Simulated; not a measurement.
**Coordination and Rb-87 quadrupole coupling in Rb4CdBr6**

Cell: a computed structure from the Materials Project (it need not be an observed phase), atoms as given.

Space group R-3c:H (No. 167); a = 13.1131, c = 16.3445 Å, γ = 120.00°.

```
site  Wyckoff  site symmetry       x       y       z
 Rb1      18e             .2  0.9554  0.6667  0.4167
 Rb7       6a             32  0.0000  0.0000  0.7500
  Cd       6b            -3.  0.0000  0.0000  0.5000
  Br      36f              1  0.0301  0.1889  0.4002
```

One atom of each set is listed; the run and its k-mesh use a cell of 22 atoms with edges of 9.33, 9.33, 9.33 Å.

Method: Kohn–Sham DFT, r2SCAN, plane waves and PAW, scalar-relativistic, 500 eV cutoff, Γ-centred 3×3×3 k-points, Fermi–Dirac smearing 0.02 eV.

Q(Rb-87) = 133.5 mb.

(1) Rank these Rb sites by |C_Q|, smallest first.
A. Rb7: 6 Br at 3.37 Å
B. Rb1: 8 Br at 3.50–3.65 Å

Answers

(1) B (7.80 MHz, η = 0.13), A (14.9 MHz, η = 0.00).

An axis of threefold or higher order runs through Rb7, so V_zz lies along it and η is zero. Like point charges on the first shell alone (each adding as 1/d³) would give the same order.

Without spin–orbit coupling (the program notes it for Rb) the gradients can shift by some per cent, and by up to a factor of two, as the program warns.

Time and hardware: the run behind this (22 atoms in its input) took 69 s (wall time) on one thread of Intel Xeon 6975P-C (Granite Rapids). The command was `dft run input.yaml --threads 1 --pin off --max-ram 2560MiB --backend cpu --events-out ev --progress --plain --runs-dir out`. The host was shared, so the time is rough. The program was a development build.
